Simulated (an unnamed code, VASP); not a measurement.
# B32P31 (V_P): VASP beside the unnamed code

Wanted: the spread between two codes on one cell, functional and k mesh. The cell is taken from a series of runs on this material, whose earlier steps may have relaxed, scaled, displaced or heated it; both programs get it as it stands.

Program: the unnamed code. Level of theory: plane waves, with VASP 6.6.1 beside it; r2SCAN. Results are calculated unless marked as measured.

**1. Set-up**

The cell holds 63 atoms: 32 B and 31 P. Its edges and angles: a = 9.073 Å, b = 9.073 Å, c = 9.073 Å, α = 90.0°, β = 90.0°, γ = 90.0°. It derives from BP (BP (F-43m)). Nearest the centre at fractional (0.375, 0.375, 0.625): B15 at 2.23 Å, B29 at 2.24 Å, B22 at 2.24 Å, B8 at 2.31 Å, P44 at 3.20 Å, P42 at 3.20 Å, P38 at 3.21 Å, P49 at 3.21 Å.

Coordinates:

```cif
data_structure
_symmetry_space_group_name_H-M 'P 1'
_symmetry_Int_Tables_number 1
_cell_length_a 9.0727
_cell_length_b 9.0727
_cell_length_c 9.0727
_cell_angle_alpha 90.000
_cell_angle_beta 90.000
_cell_angle_gamma 90.000
_cell_volume 746.82
loop_
_atom_site_label
_atom_site_type_symbol
_atom_site_fract_x
_atom_site_fract_y
_atom_site_fract_z
_atom_site_occupancy
B1 B 0.00011 0.99918 0.99994 1
B2 B 0.99891 0.24751 0.24871 1
B3 B 0.24840 0.99799 0.24871 1
B4 B 0.25059 0.24964 0.00086 1
B5 B 0.99892 0.99798 0.49818 1
B6 B 0.99910 0.24984 0.74953 1
B7 B 0.25083 0.99820 0.74953 1
B8 B 0.22865 0.22776 0.47851 1
B9 B 0.99963 0.50063 0.00088 1
B10 B 0.00008 0.74913 0.24987 1
B11 B 0.25079 0.49880 0.24889 1
B12 B 0.24964 0.75005 0.00077 1
B13 B 0.99912 0.49877 0.50060 1
B14 B 0.99962 0.75018 0.75134 1
B15 B 0.23335 0.51671 0.76751 1
B16 B 0.25057 0.75015 0.50043 1
B17 B 0.50162 0.99869 0.00093 1
B18 B 0.49971 0.24987 0.24891 1
B19 B 0.75012 0.99917 0.24994 1
B20 B 0.75100 0.24873 0.00080 1
B21 B 0.49974 0.99820 0.50061 1
B22 B 0.51771 0.23239 0.76756 1
B23 B 0.75109 0.99877 0.75135 1
B24 B 0.75108 0.24969 0.50039 1
B25 B 0.50017 0.49918 0.00115 1
B26 B 0.50156 0.75020 0.24941 1
B27 B 0.75111 0.50068 0.24946 1
B28 B 0.75038 0.74942 0.00012 1
B29 B 0.51779 0.51688 0.48298 1
B30 B 0.50011 0.75040 0.74993 1
B31 B 0.75134 0.49918 0.74990 1
B32 B 0.75098 0.75010 0.49937 1
P33 P 0.12526 0.12437 0.12495 1
P34 P 0.12467 0.37727 0.37447 1
P35 P 0.37818 0.12374 0.37446 1
P36 P 0.37560 0.37466 0.12496 1
P37 P 0.12469 0.12377 0.62803 1
P38 P 0.12536 0.37210 0.87527 1
P39 P 0.37302 0.12443 0.87522 1
P40 P 0.12568 0.62479 0.12525 1
P41 P 0.12530 0.87424 0.37501 1
P42 P 0.37300 0.62455 0.37516 1
P43 P 0.37548 0.87470 0.12539 1
P44 P 0.12539 0.62450 0.62282 1
P45 P 0.12565 0.87455 0.87550 1
P46 P 0.37807 0.62503 0.87577 1
P47 P 0.37560 0.87423 0.62537 1
P48 P 0.62572 0.12475 0.12527 1
P49 P 0.62541 0.37204 0.37519 1
P50 P 0.87516 0.12436 0.37505 1
P51 P 0.87559 0.37454 0.12541 1
P52 P 0.62541 0.12449 0.62281 1
P53 P 0.62603 0.37719 0.87581 1
P54 P 0.87547 0.12473 0.87547 1
P55 P 0.87517 0.37466 0.62536 1
P56 P 0.62576 0.62482 0.12535 1
P57 P 0.62571 0.87455 0.37542 1
P58 P 0.87550 0.62480 0.37544 1
P59 P 0.87547 0.87454 0.12527 1
P60 P 0.62599 0.62507 0.62789 1
P61 P 0.62578 0.87469 0.87552 1
P62 P 0.87561 0.62486 0.87555 1
P63 P 0.87562 0.87470 0.62522 1
```

**2. The unnamed code: single point, r2SCAN**

The unnamed code runs on its PAW soft_1 files.

A single point takes one fixed geometry, so differences don't come from the geometry; what else differs is listed under the comparison.

File input.yaml:

```yaml
crystal:
  checkpoint: "../qp2_M1.relax.run"
  host: checkpoint
basis:
  ecutwfc: 500
  xc_grid: 2
hamiltonian:
  xc: r2scan
  pseudopotentials: { kind: paw, paw: { folder: soft_1 } }
kpoints:
  mp_grid: { grid: [2, 2, 2], shift: [0.5, 0.5, 0.5] }
scf:
  occupations: { method: fermi_dirac, width: 0.01 }
  max_iter: 60
output:
  forces: true
  eigenvalues: true
  charged_corrections: { defect_position: [0.375, 0.375, 0.625] }
checkpoint:
  read: "../qp2_M1.relax.run"
  write: "../qp2_M1.point_neutral.run"
  compress: false
  write_wavefunctions: false
  write_every: 100000
magnetization:
  spin_polarized: true
  initial_magnetization: 1
  spin_locking: { lock_magnetization: hard }
```

Run with:

```bash
dft run input.yaml --threads 4 --pin off --max-ram 7536MiB --backend cpu --events-out ev --progress --plain --runs-dir out
```

Numbers of over 12 decimals in the logs are rounded to 6 here.

The log of the run:

```text
Warning: This run holds its total moment fixed (magnetization.spin_locking.lock_magnetization: hard) and mixes its density by anderson or broyden (scf.mixing.algorithm, typed or taken by auto). Slabs with a fixed moment have converged under broyden above another state at the same moment, at the default mixing steps and at smaller ones, and under scf.lower_state_search: standard, light or off a state that such a mixer [...]
checkpoint.read: neither the saved density nor the saved orbitals are used: the state is of another total charge, and does not settle where this run's electrons and spins go. The run starts from its atoms. Which states do: the manual's quickstart, A charge series.
crystal.checkpoint: the structure is that of <dir>, a `relax` run, at its step 8: its result, under r2scan at a charge of 2 e; 63 atoms read, 0 with a starting moment; this deck's charge is 0 e; no density is read with it (checkpoint.read); crystal.structure_sha256 for this input is
Engine: dft, aarch64-unknown-linux-gnu
Pseudopotentials: kind: paw
Pseudopotential: B, paw, valence charge 3, recommended cutoff 500 eV (meta_gga), soft_1/B.paw
Pseudopotential: P, paw, valence charge 5, recommended cutoff 500 eV (meta_gga), soft_1/P.paw
Functional definition: r2SCAN
  parameter k0 = 0.174
  parameter k1 = 0.065
  parameter a1 = 4.9479
  exchange = r2scan_x(k0 = k0, k1 = k1, a1 = a1)
  correlation = r2scan_c
Crystal: 63 atoms, lattice volume = 746.819 Å³
Basis set: ecut = 500 eV, 18949 PW (Γ), exchange–correlation on 144×144×144 points (8 copies of the dense FFT grid, shifted against one another)
Bands: 189, of which v1, the nominal top of the filled ones, is band 126 counted from 1 (125 counted from 0)
Symmetry: 1 space group operations
Space group: P1 (ITA 1), of the structure as read, at distance tolerance 9.1e-5 Å
Magnetic group: BNS 1.1 (UNI 1), of the structure as read, at distance tolerance 9.1e-5 Å
k-points: 4 of 8 (time reversal used)
Non-local potential: B, projectors of the file, l = 0: 2, l = 1: 2, l = 2: 1
Non-local potential: P, projectors of the file, l = 0: 2, l = 1: 2, l = 2: 1
PAW form: soft (Blöchl's): semilocal exchange-correlation on the pseudo side does not see the compensation charge
PAW frozen core: B, regenerated for the run's functional (the file was generated under x = pbe(κ = 0.804, μ = 0.219515), c = pbe(β = 0.066725))
PAW frozen core: P, regenerated for the run's functional (the file was generated under x = pbe(κ = 0.804, μ = 0.219515), c = pbe(β = 0.066725))
PAW one-centre angular grid: B, 302 points (default); XC on 223 of its mesh's 2233 points in the sphere
PAW one-centre angular grid: P, 302 points (default); XC on 160 Gauss nodes
Initial density: superposition of atomic densities (chi_scale 0.1, normalization cell)
Starting moments: Σ|m| = 1 μB on 63 of 63 sites
Initial wavefunctions: pseudopotential atomic-orbital guess
Functional: x = r2scan, c = r2scan; τ floored in thin density (d = 2e-4 eV/Å³)
SCF iter   1: F=—  HF=-28579.680886 eV  |F-HF|=—  |Δ(HF+E_count)|=         —  Δρ=4.21e-2 (↑4.21e-2 ↓4.21e-2)  dr2=5.53e1  dr2_τ=1.63e0  dr2_m=2.87e-2  M=1.000 μB ∫|m|=1.004 μB  β_m=1.20  ethr=3.10e-3  ⟨swp⟩=8.0  Hψ=7798  notcnv=0  defer=116
preconditioner: auto → Resta (q_TF=auto, 2.275 Å⁻¹)  ε∞=4.5  [insulator: Δε(μ)=0.443 eV  Ē_g=11.487 eV  σ=0.010 eV  W_gap=1.00  n_scr=146 (ndim 8)  ℏωp=21.5 eV  f_vac=0.000  D(μ)=0.00/eV (n_scr^D=0)  ε∞_Penn≈4.5]
spin=Collinear: Resta preconditioning applied to the charge; magnetization (m = ρ↑ − ρ↓) channel mixes plain (no charge-response kernel on spin).
SCF iter   2: F=—  HF=-28572.502823 eV  |F-HF|=—  |Δ(HF+E_count)|=    7.18e0  Δρ=2.93e-2 (↑2.92e-2 ↓2.93e-2)  dr2=2.55e1  dr2_τ=5.48e-2  dr2_m=1.10e-3  M=1.000 μB ∫|m|=1.129 μB  β_m=1.20  ethr=3.10e-3  ⟨swp⟩=2.0  Hψ=2556  notcnv=0  defer=440  κ⁻¹=1.0e0(r=1)
SCF iter   3: F=—  HF=-28568.719123 eV  |F-HF|=—  |Δ(HF+E_count)|=    3.78e0  Δρ=1.01e-2 (↑1.01e-2 ↓1.00e-2)  dr2=2.78e0  dr2_τ=1.10e-2  dr2_m=9.73e-4  M=1.000 μB ∫|m|=1.276 μB  β_m=1.20  ethr=3.10e-3  ⟨swp⟩=2.5  Hψ=2148  notcnv=0  defer=440  κ⁻¹=6.4e-2(r=2)
SCF iter   4: F=—  HF=-28568.632249 eV  |F-HF|=—  |Δ(HF+E_count)|=   8.69e-2  Δρ=4.90e-3 (↑4.90e-3 ↓4.87e-3)  dr2=7.39e-1  dr2_τ=2.13e-3  dr2_m=1.09e-4  M=1.000 μB ∫|m|=1.245 μB  β_m=1.20  ethr=1.11e-3  ⟨swp⟩=3.0  Hψ=1896  notcnv=0  defer=440  κ⁻¹=6.6e-3(r=3)
[...]
atom  34  B      0.01719699     0.07982656    -0.08951960
  atom  35  B      0.05949938     0.05532512    -0.31960819
  atom  36  P     -0.09705937    -0.10063177     0.02150298
  atom  37  P     -0.08346789     0.02628142    -0.49588019
  atom  38  P      0.00671096    -0.00850415     0.01406847
  atom  39  P     -0.07567467    -0.07675038    -0.00078466
  atom  40  B      0.14485664    -0.07113969    -0.12297658
  atom  41  B     -0.32376254    -0.32820106    -0.41311923
  atom  42  B      0.03303929    -0.31985195    -0.04899179
  atom  43  B     -0.04280915    -0.05227881     0.05587217
  atom  44  P     -0.08665895     0.48855366    -0.03328276
  atom  45  P     -0.16277929    -0.16259954     0.54029061
  atom  46  P     -0.10364273    -0.08677485     0.01719492
  atom  47  P     -0.02368318    -0.05342921     0.06228469
  atom  48  B      0.12343501    -0.04425281    -0.13501020
  atom  49  B     -0.31412151     0.05462315    -0.02779843
  atom  50  B      0.02754942     0.05320090     0.32185538
  atom  51  B      0.00860915     0.01498491    -0.01634556
  atom  52  P     -0.08422817     0.02505850     0.08010619
  atom  53  P     -0.10001913    -0.01450733     0.09912131
  atom  54  P     -0.10752796    -0.01360865     0.10109331
  atom  55  P     -0.04219444    -0.04145221     0.04189976
  atom  56  B     -0.32953166     0.41918002     0.32689934
  atom  57  B      0.13387385     0.12907896     0.03994149
  atom  58  B     -0.03689865     0.13278878    -0.13567813
  atom  59  B      0.06208050     0.33075610    -0.05336060
  atom  60  P     -0.15762684    -0.53946778     0.15632797
  atom  61  P     -0.08803027    -0.08222331    -0.01412642
  atom  62  P      0.01683474    -0.09064211     0.09213206
  atom  63  P     -0.08446058    -0.00201066     0.07724184
  max |Σ_I F_I| component: 2.45e-3 eV/Å
--- Band table (eV; the first three rows and the last of 8) ---
  k-point 0 ↑: bands = [... 122 lower, 8.1931, 8.1942, 8.6926, 9.8185, 10.3464, 10.3473, 10.8633, 10.8635, ... 59 higher]
  k-point 1 ↑: bands = [... 122 lower, 8.1939, 8.2365, 8.7001, 9.8209, 10.3329, 10.3440, 10.8710, 10.8793, ... 59 higher]
  k-point 2 ↑: bands = [... 122 lower, 8.1931, 8.2360, 8.7000, 9.8214, 10.3330, 10.3433, 10.8708, 10.8789, ... 59 higher]
  k-point 3 ↓: bands = [... 122 lower, 8.2236, 8.2693, 9.1145, 10.3274, 10.8149, 10.8232, 10.9250, 10.9278, ... 59 higher]
```

Elapsed: 3.3 min, on 4 threads of Arm Neoverse V1, shared host; peak memory 4 GiB.

In the SCF lines HF is the Harris–Foulkes energy and dr2 the Hartree energy of the density residual, in eV; the loop may stop once dr2 is under the threshold and the program's other checks hold. Hψ counts applications of the Hamiltonian.

**3. VASP: single point, r2SCAN**

The same cell, functional, mesh and smearing now go to VASP, with its own data sets.

Lines of VASP's logs that name or quote its potential files are left out.

File INCAR:

```
SYSTEM = B32P31
PREC = Accurate
ENCUT = 460
EDIFF = 1E-06
NELM = 200
ISMEAR = -1
SIGMA = 0.01
LREAL = Auto
ALGO = Normal
METAGGA = R2SCAN
LASPH = .TRUE.
NBANDS = 176
ISPIN = 2
MAGMOM = -0 0.01 0 0 0.01 0 0 0.09 0 -0 0 0 0 0 0.08 0 0 0 -0 0 0 0.08 0 0 0 0 0 -0 0.08 0 0 0 -0 -0 -0 -0 -0 -0 -0 -0 -0 -0 0.01 -0 -0 -0 -0 -0 -0 -0 0.01 -0 -0 -0 -0 -0 -0 -0 0 -0 -0 -0 0.01
LORBIT = 11
LWAVE = .FALSE.
LCHARG = .FALSE.
ISIF = 2
ISYM = 0
NUPDOWN = 1
GGA_COMPAT = .FALSE.
LMIXTAU = .TRUE.
KPAR = 4
```

File POSCAR:

```
B32P31
1.0
    9.0727416343      0.0000000000      0.0000000000
    0.0000000000      0.0000000000     -9.0727416343
    0.0000000000      9.0727416343      0.0000000000
B P
32 31
Direct
    0.0001067253      0.9991804593      0.9999386326
    0.9989140686      0.2475142142      0.2487114178
    0.2484017029      0.9979894228      0.2487121381
    0.2505894358      0.2496438083      0.0008627628
    0.9989226809      0.9979754470      0.4981787272
    0.9990957797      0.2498378493      0.7495286620
    0.2508323748      0.9981976845      0.7495319930
    0.2286525556      0.2277573912      0.4785088635
    0.9996266719      0.5006329875      0.0008756320
    0.0000836617      0.7491275113      0.2498673713
    0.2507894995      0.4987973282      0.2488939119
    0.2496412180      0.7500512335      0.0007691619
    0.9991154994      0.4987698686      0.5005956634
    0.9996155763      0.7501837280      0.7513412157
    0.2333546481      0.5167056193      0.7675060853
    0.2505693408      0.7501531459      0.5004315625
    0.5016151671      0.9986913545      0.0009285304
    0.4997070048      0.2498699356      0.2489104278
    0.7501153473      0.9991740081      0.2499350895
    0.7509978036      0.2487276896      0.0007958573
    0.4997427098      0.9982007319      0.5006140593
    0.5177102083      0.2323896766      0.7675554146
    0.7510862341      0.9987714443      0.7513541531
    0.7510843547      0.2496896611      0.5003912299
    0.5001678399      0.4991761518      0.0011519961
    0.5015629124      0.7502013533      0.2494115991
    0.7511090311      0.5006753722      0.2494551988
    0.7503808904      0.7494194169      0.0001202085
    0.5177925929      0.5168817093      0.4829772584
    0.5001053873      0.7504048491      0.7499291596
    0.7513383924      0.4991818869      0.7499009435
    0.7509777738      0.7500974273      0.4993725243
    0.1252642391      0.1243652627      0.1249473121
    0.1246666719      0.3772671097      0.3744723470
    0.3781772738      0.1237357047      0.3744572855
    0.3755954771      0.3746568810      0.1249585881
    0.1246891442      0.1237680615      0.6280284163
    0.1253599123      0.3721040388      0.8752743838
    0.3730209565      0.1244302747      0.8752192303
    0.1256838186      0.6247906293      0.1252527128
    0.1253027750      0.8742360780      0.3750145694
    0.3729956947      0.6245545801      0.3751554243
    0.3754804840      0.8746986363      0.1253916134
    0.1253914154      0.6244964967      0.6228211729
    0.1256509823      0.8745539081      0.8754992940
    0.3780694656      0.6250297461      0.8757655305
    0.3755992388      0.8742259785      0.6253666468
    0.6257249044      0.1247481339      0.1252730703
    0.6254055817      0.3720421322      0.3751927248
    0.8751596971      0.1243639178      0.3750547736
    0.8755939752      0.3745386792      0.1254060888
    0.6254108720      0.1244887127      0.6228063710
    0.6260263829      0.3771889404      0.8758127659
    0.8754725611      0.1247252118      0.8754745496
    0.8751741247      0.3746630767      0.6253555482
    0.6257594796      0.6248174729      0.1253547399
    0.6257118327      0.8745484276      0.3754241143
    0.8755018777      0.6247965039      0.3754366407
    0.8754717624      0.8745414968      0.1252735415
    0.6259945940      0.6250680970      0.6278908951
    0.6257811113      0.8746869313      0.8755238650
    0.8756061950      0.6248570127      0.8755505754
    0.8756248194      0.8747005800      0.6252241684
```

File KPOINTS:

```
Points of the shifted mesh
8
Reciprocal
 0.2500000000  0.2500000000  0.2500000000 1
 0.2500000000  0.2500000000  0.7500000000 1
 0.2500000000  0.7500000000  0.2500000000 1
 0.2500000000  0.7500000000  0.7500000000 1
 0.7500000000  0.2500000000  0.2500000000 1
 0.7500000000  0.2500000000  0.7500000000 1
 0.7500000000  0.7500000000  0.2500000000 1
 0.7500000000  0.7500000000  0.7500000000 1
```

The projector-augmented-wave data sets are B and P (PBE family, release 64).

Run with:

```bash
mpirun -np 8 vasp_std
```

The log of the run:

```text
[banner, memory and clock lines left out]
running    8 mpi-ranks, on    1 nodes
[...]
|                                                                             |
|           W    W    AA    RRRRR   N    N  II  N    N   GGGG   !!!           |
|           W    W   A  A   R    R  NN   N  II  NN   N  G    G  !!!           |
|           W    W  A    A  R    R  N N  N  II  N N  N  G       !!!           |
|           W WW W  AAAAAA  RRRRR   N  N N  II  N  N N  G  GGG   !            |
|           WW  WW  A    A  R   R   N   NN  II  N   NN  G    G                |
|           W    W  A    A  R    R  N    N  II  N    N   GGGG   !!!           |
|                                                                             |
|     For optimal performance we recommend to set                             |
|       NCORE = 2 up to number-of-cores-per-socket                            |
|     NCORE specifies how many cores store one orbital (NPAR=cpu/NCORE).      |
|     This setting can greatly improve the performance of VASP for DFT.       |
[...]
|                                                                             |
|     You enforced a specific xc type in the INCAR file but a different       |
|     [... a line on the potential file left out ...]
|     I HOPE YOU KNOW WHAT YOU ARE DOING!                                     |
|                                                                             |

 LDA part: xc-table for (None), standard interpolation
 POSCAR, INCAR and KPOINTS ok, starting setup
[...]
entering main loop
       N       E                     dE             d eps       ncg     rms          rms(c)
DAV:   1     0.596323919078E+03    0.59632E+03   -0.10544E+05  5632   0.119E+03
DAV:   2    -0.521990004883E+03   -0.11183E+04   -0.10534E+04  6800   0.217E+02
DAV:   3    -0.595276912218E+03   -0.73287E+02   -0.72088E+02  6952   0.520E+01
DAV:   4    -0.596954982702E+03   -0.16781E+01   -0.16654E+01  7136   0.821E+00
[...]
DAV:  18    -0.538741632153E+03   -0.60587E-05   -0.21012E-06  4496   0.335E-03    0.277E-03
DAV:  19    -0.538741635190E+03   -0.30369E-05   -0.25721E-06  4768   0.431E-03    0.851E-04
DAV:  20    -0.538741635164E+03    0.25684E-07   -0.26226E-07  3624   0.124E-03
   1 F= -.53874164E+03 E0= -.53874164E+03  d E =-.489721E-11  mag=     1.0000
```

OUTCAR, selected parts (step 3):

```text
  FREE ENERGIE OF THE ION-ELECTRON SYSTEM (eV)
  ---------------------------------------------------
  free  energy   TOTEN  =      -538.7416351642 eV

  energy  without entropy=     -538.7416351642  energy(sigma->0) =     -538.74163516

 magnetization (x)
# of ion       s       p       d       tot
------------------------------------------
    1        0.000  -0.001   0.000  -0.001
    2        0.003   0.002   0.000   0.005
    3        0.003   0.002   0.000   0.005
    4        0.001   0.003   0.000   0.004
    5        0.003   0.002   0.000   0.005
    6        0.001   0.003   0.000   0.004
    7        0.001   0.003   0.000   0.004
    8        0.015   0.095   0.000   0.110
    9        0.003   0.002   0.000   0.005
   10        0.000  -0.001   0.000  -0.001
   11        0.001   0.003   0.000   0.004
   12        0.002   0.002   0.000   0.004
   13        0.001   0.003   0.000   0.004
[...]
--------------------------------------------------
tot          0.111   0.330   0.000   0.441

[... 1 further part left out ...]
```

The run ends at a pressure of -0.16 GPa, with forces up to 0.91 eV/Å.

**4. Side by side**

Known differences besides the potentials themselves: VASP starts from the moments at which the unnamed code ended; VASP keeps PBE cores, the unnamed code makes them for the functional; the cutoff is 500 eV in the unnamed code and 460 eV in VASP (PREC = Accurate, projectors in real space); site moments are counted in spheres of each program's own size. Total energies have different zeros and are not compared.

Both answers:

| quantity | unnamed code | VASP | difference |
| --- | --- | --- | --- |
| total moment, fixed by the input (μB) | 1.00 | 1.00 | 0.00 |
| moment on B8 (μB) | 0.09 | 0.11 | -0.02 |
| moment on B29 (μB) | 0.08 | 0.10 | -0.02 |
| moment on B22 (μB) | 0.08 | 0.10 | -0.02 |
| moment on B15 (μB) | 0.08 | 0.10 | -0.02 |

Forces on 9 of the 63 atoms, those with the largest forces and the largest differences (eV/Å; atoms numbered as in POSCAR):

| atom | unnamed code x, y, z | VASP x, y, z |
| --- | --- | --- |
| B8 | 0.540, 0.530, -0.534 | 0.533, 0.523, -0.527 |
| B15 | 0.406, -0.331, 0.322 | 0.399, -0.324, 0.315 |
| B22 | -0.324, -0.328, -0.413 | -0.314, -0.319, -0.404 |
| B29 | -0.330, 0.419, 0.327 | -0.321, 0.412, 0.319 |
| P34 | 0.003, 0.001, 0.629 | 0.006, 0.004, 0.651 |
| P35 | -0.630, 0.007, -0.003 | -0.640, 0.009, -0.005 |
| P37 | 0.000, -0.634, 0.004 | 0.001, -0.647, 0.003 |
| P39 | 0.489, -0.083, -0.035 | 0.513, -0.085, -0.039 |
| P42 | 0.487, 0.032, 0.093 | 0.512, 0.033, 0.093 |

The forces differ by 5.2 meV/Å r.m.s., which is 2.5 % of the r.m.s. force of 0.208 eV/Å (both taken over all components).

**5. Summary of results**

```
r.m.s. force difference (single point, r2SCAN) : 2.5 % of the r.m.s. force
```

In words: The r.m.s. force difference is 2.5 % of the r.m.s. force (single point, r2SCAN), within the 3 % picked in this series as the mark of a large difference. How closely two codes agree says nothing of how well the functional describes the real material.

[Lines on the potential files, build, host, timing and source positions are cut from VASP's logs without a mark.]

[Logs are printed without paths, hosts, clocks, repeated set-up lines and the standing remarks that a program may print on its own settings, such as how far it seeks lower states.]

[Hosts, paths, dates, database ids (printed as entryN), source tags and the programs' standing remarks are cut or masked in the printed files.]

[VASP runs that did not converge can be left out without a line of their own.]
